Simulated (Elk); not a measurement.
# NbRu: Kohn–Sham core eigenvalues

```
CELL_PARAMETERS angstrom
3.05347 0.00000 0.00000
0.00000 3.05347 0.00000
0.00000 0.00000 3.42502
ATOMIC_POSITIONS crystal
Nb 0.00000 0.00000 0.00000
Ru 0.50000 0.50000 0.50000
```

Atoms are numbered in the order listed.

The conventional cell has a = 3.053 Å, b = 3.053 Å, c = 3.425 Å, α = 90.00°, β = 90.00°, γ = 90.00°. Around Nb (atom 1) lie 8 Ru at 2.76 Å and 4 Nb at 3.05 Å. Ru (atom 2) is surrounded by 8 Nb at 2.76 Å and 4 Ru at 3.05 Å.

Structure from Materials Project entry mp-432 (possibly hypothetical), not relaxed further.

Spin polarisation is left out, and whether a magnetic state lies lower isn't shown here.

Theory: Elk 11.2.3 with local patches, DFT, PBE, all-electron APW+lo, Dirac cores, scalar-relativistic bands.

Numerical set-up: a Γ-centred 11×11×10 k mesh, Fermi–Dirac smearing of 0.0544 eV, R·Kmax = 8 on the mean sphere radius, lmax = 10, no spin polarisation; no run of a second program bears this one out, and levels, gaps and moments can depend on Elk's basis and start.

Levels are Kohn–Sham eigenvalues in eV below the Fermi level. Cores are solved by the Dirac equation on point nuclei, without Breit or QED terms; the bands are scalar-relativistic. These are initial-state values: measured binding energies are usually larger (except deep s levels of the heaviest atoms), while splittings and shifts carry over better.

Nb1 (sphere radius 2.40 bohr, 38.65 e inside): 1s 18797.0, 2s 2626.4, 2p1/2 2410.0, 2p3/2 2314.2, 3s 435.83, 3p1/2 354.36, 3p3/2 338.85, 3d3/2 195.05, 3d5/2 192.16
Ru2 (sphere radius 2.40 bohr, 42.42 e inside): 1s 21923.1, 2s 3148.7, 2p1/2 2909.2, 2p3/2 2778.2, 3s 551.80, 3p1/2 458.87, 3p3/2 436.65, 3d3/2 272.24, 3d5/2 267.91

Task: What are the spin–orbit splittings of the core shells of Nb1?

Result: 2p 95.8 eV, 3p 15.5 eV, 3d 2.9 eV.

The Elk run behind this (2 atoms in its input) needed 85 s (wall time) on one thread of Arm Neoverse V1. The command was `OMP_NUM_THREADS=1 elk`. The host was shared with other jobs, which can slow a run.
